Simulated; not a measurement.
CuO (Tenorite):

```
CELL_PARAMETERS angstrom
2.34185 -1.71130 0.00000
2.34185 1.71130 0.00000
-0.85003 0.00000 5.05787
ATOMIC_POSITIONS crystal
Cu 0.50000 0.00000 0.50000
Cu 0.00000 0.50000 0.00000
O 0.41840 0.58160 0.75000
O 0.58160 0.41840 0.25000
```

```yaml
Program: an electronic-structure code
Task: relaxation of cell and atoms
Functional: LDA
Potentials_or_basis: built-in PAW
Cutoff: "420 eV (not typed: the program's choice for these potentials)"
k_mesh: 10 × 10 × 5
Occupations: gaussian, width 0.1 eV
Spin: no spin polarisation
```

At the start: volume 10.13 Å³/atom.

**Question.** Where does the relaxation end?

**Answer.** It ends after 20 steps and the volume is 10.27 Å³/atom (+1.3 %); space group P4_2/mmc (No. 131, to 0.05 Å).

Step by step:
```
step  energy change (eV)  largest force (eV/Å)  volume (Å³)
   1              0.0000                0.4730        40.54
   2             -0.0647                0.3613        39.78
   3             -0.1219                0.0541        39.03
   4             -0.1379                0.0369        39.55
   5             -0.1477                0.0565        40.74
   6             -0.1537                0.0006        40.38
   7             -0.1537                0.0006        40.39
   8             -0.1772                0.0015        40.39
   9             -0.1893                0.0057        40.72
  10             -0.1899                0.0002        40.92
  11             -0.1902                0.0002        40.88
  12             -0.1999                0.0014        40.88
  13             -0.2024                0.0014        41.01
  14             -0.2023                0.0008        41.04
  15             -0.2046                0.0003        41.04
  16             -0.2051                0.0003        41.05
  17             -0.2051                0.0001        41.06
  18             -0.2053                0.0000        41.06
  19             -0.2053                0.0005        41.06
  20             -0.2055                0.0005        41.06
```

Final structure:
```cif
data_structure
_symmetry_space_group_name_H-M 'P 1'
_symmetry_Int_Tables_number 1
_cell_length_a 2.8539
_cell_length_b 2.8539
_cell_length_c 5.0415
_cell_angle_alpha 90.016
_cell_angle_beta 90.016
_cell_angle_gamma 89.734
_cell_volume 41.06
loop_
_atom_site_label
_atom_site_type_symbol
_atom_site_fract_x
_atom_site_fract_y
_atom_site_fract_z
_atom_site_occupancy
Cu1 Cu 0.50000 0.00000 0.50000 1
Cu2 Cu 0.00000 0.50000 0.00000 1
O1 O 0.49991 0.50009 0.75000 1
O2 O 0.50009 0.49991 0.25000 1
```

Caveat: the plane-wave basis is chosen anew once the cell has moved, so the energies of steps on either side of that aren't comparable; the pressure holds a Pulay correction of +0.9 GPa for the finite cutoff; the run has no spin polarisation; the PAW data sets come from PBE, with cores solved anew for the run's functional, which leaves a small shift of forces and pressure.

Timing: the LDA cell relaxation behind this (4 atoms in its input) took 2.1 min of wall time on 2 threads of Intel Xeon at 2.5 GHz (Skylake/Cascade Lake), with a peak memory of 0.45 GiB. Command: `dft run input.yaml --threads 2 --pin off --max-ram 5632MiB --backend cpu --events-out ev --progress --plain --runs-dir out`. The host was shared, and the program was a development build.
